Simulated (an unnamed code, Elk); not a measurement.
Response of Se to small distortions

```
CELL_PARAMETERS angstrom
4.35517 0.00000 0.00000
-2.17758 3.77169 0.00000
0.00000 0.00000 4.94945
ATOMIC_POSITIONS crystal
Se 0.21700 0.00000 0.16667
Se 0.00000 0.21700 0.83333
Se 0.78300 0.78300 0.50000
```

Atom numbers follow the list: Se1, Se2, Se3.

The cell comes from COD entry 9008579, which wasn't checked; take it as a given geometry.

Theory: DFT, PBE, all-electron APW+lo, Dirac cores, scalar-relativistic bands (Elk 11.2.3 with local patches).

Sampling and basis: a Γ-centred 7×7×6 k mesh, Fermi–Dirac smearing of 0.0272 eV, R·Kmax = 8 on the mean sphere radius, lmax = 10, no spin polarisation; the unnamed code's LAPW agrees with Elk's plain run of this crystal within 0.15 eV in the gap (where the two part, Elk's levels and gaps are left out).

Semilocal functionals give too small gaps.

x, y and z are the Cartesian axes of the cell as listed; fractional coordinates follow a strain, and an engineering shear is twice the off-diagonal strain component.

(1) With this change (equal xy, yz and zx engineering shear strains of -3 %), what becomes of the gap?

(2) With this change (equal xy, yz and zx engineering shear strains of -1 %), what becomes of the gap?

Answers

(1) Gap on the k mesh 1.16 → 1.09 eV.

(2) Gap on the k mesh 1.16 → 1.14 eV.

Wall time of the runs with 3 atoms in the input: unnamed code, 2.7 min. They ran on one thread of Arm Neoverse N1 or Arm Neoverse V1 (where recorded). The times give a sense of scale. Some hosts were shared, and the unnamed code was a development build.
